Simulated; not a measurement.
Set up this calculation, as the native input.

```yaml
Task: relaxation of cell and atoms
Functional: PBEsol
Potentials_or_basis: all-electron LAPW, scalar-relativistic
Basis_error_allowed: 0.001 eV/atom
k_mesh: 8 × 8 × 8
Occupations: fermi-dirac, width 0.05 eV
Spin: no spin polarisation
Target_pressure: 10 GPa
```

TiPd:

```
Pd Ti
1.0
     3.18000    0.00000    0.00000
     0.00000    3.18000    0.00000
     0.00000    0.00000    3.18000
Pd Ti
1 1
Direct
  0.00000 0.00000 0.00000
  0.50000 0.50000 0.50000
```

The input as run:

input.yaml

```yaml
crystal:
  lattice:
    - [3.18, 0.0, 0.0]
    - [0.0, 3.18, 0.0]
    - [0.0, 0.0, 3.18]
  atoms:
    - { symbol: Pd, position: [0.0, 0.0, 0.0] }
    - { symbol: Ti, position: [0.5, 0.5, 0.5] }
kpoints:
  mp_grid: { grid: [8, 8, 8] }
scf:
  occupations: { method: fermi_dirac, width: 0.05 }
hamiltonian:
  xc: pbesol
  pseudopotentials: { kind: all_electron, lapw: { basis_error: 0.001 } }
output:
  forces: true
  stress: true
relax:
  f_tol: 0.01
  max_steps: 60
  cell: { p_target: 10 }
```

Potentials or basis: all-electron LAPW, scalar-relativistic.

Launch:

```console
$ dft run input.yaml --threads 1 --pin off --max-ram 3072MiB --backend cpu --events-out ev --progress --plain --runs-dir out
```

Results of the run:

| Item | Value |
| --- | --- |
| Relaxed volume | 14.59 Å³/atom |
| Relaxed cell | a = 3.079 Å, b = 3.079 Å, c = 3.079 Å, α = 90.00°, β = 90.00°, γ = 90.00° |
| Space group after relaxing (to 0.05 Å) | Pm-3m (No. 221) |
| Energy change on relaxing (the enthalpy is what falls) | +7.6 meV/atom |
| Ionic steps | 6 |
| Pressure after relaxing | 10.0 GPa |

Wall time 40 s on 1 thread of Arm Neoverse V1, with other jobs on the host, peak memory 0.32 GiB.
